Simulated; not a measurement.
## Yb: equation of state with r2SCAN

The system is Yb.

```xyz
1
Lattice="0.0000 2.7431 2.7431 2.7431 0.0000 2.7431 2.7431 2.7431 0.0000" Properties=species:S:1:pos:R:3 pbc="T T T"
Yb    0.0000    0.0000    0.0000
```

```yaml
Program: an electronic-structure code
Task: equation of state
Functional: r2SCAN
Potentials_or_basis: built-in PAW
Cutoff: 500 eV
Density_cutoff: 2000 eV
k_mesh: 8 × 8 × 8
Occupations: fermi-dirac, width 0.05 eV
Spin: collinear spin, ferromagnetic start
Starting_moments: "[1.0] μB"
```

```
Equilibrium volume : 35.19 Å³/atom (rough: see the caveat)
Bulk modulus       : 20 GPa (rough)
```

Energy against volume, from the lowest point:
| volume (Å³/atom) | energy (meV/atom) |
| --- | --- |
| 38.805 | 0.00 |
| 39.630 | 9.30 |
| 40.456 | 19.99 |
| 41.281 | 31.93 |
| 42.107 | 45.00 |
| 42.933 | 59.09 |
| 43.758 | 74.10 |

All runs of the series together: 59 s on 2 threads of Arm Neoverse V1, with other jobs on the host.

Caveat: the magnetic or orbital state may not be the lowest; the minimum lies near or beyond the end of the volumes run; the PAW data sets were made with another functional, which shifts forces and pressure a little. The state reached can hang on the start; a lower one may exist.
